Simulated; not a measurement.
Crystal: MgS3.

```
S Mg
1.0
     4.23063    0.00000    0.00000
     0.00000    4.83045    0.00000
     0.00000    0.00000    3.66443
S Mg
3 1
Direct
  0.50000 0.50000 0.65472
  0.00000 0.00000 0.34525
  0.50000 0.00000 0.55686
  0.00000 0.50000 0.10984
```

The cell comes from a database or a generator and needn't be the stable form of this composition.

Base run:

| Quantity | Value |
| --- | --- |
| Program | unnamed code |
| Functional | PBE0 |
| Potentials or basis | built-in PAW |
| Cutoff | 420 eV (not typed: the program's choice for these potentials) |
| k mesh | 4 × 4 × 6 |
| Occupations | fermi-dirac, width 0.05 eV |
| Spin | no spin polarisation |

Its results: band gap on the k mesh 2.74 eV; pressure -1.7 GPa; largest force 0.586 eV/Å.

Problem. The run is repeated on the same cell with these changes: functional from PBE0 to HSE06. What comes out?

Solution. Band gap on the k mesh 2.11 eV; pressure -1.6 GPa; largest force 0.587 eV/Å.

Caveats: the PAW data sets come from PBE, with cores solved anew for the run's functional, which leaves a small shift of forces and pressure; the thresholds are loose for stress.

A k mesh can miss the band edges.

Wall time of the runs with 4 atoms in the input: PBE0 single point, 20 s; HSE06 band structure, 66 s. They ran on one NVIDIA H100 GPU, with 2 threads of AMD EPYC 7R13 (Zen 3). This isn't a like-for-like benchmark. The hosts were shared, so the times are rough. The program was a development build.
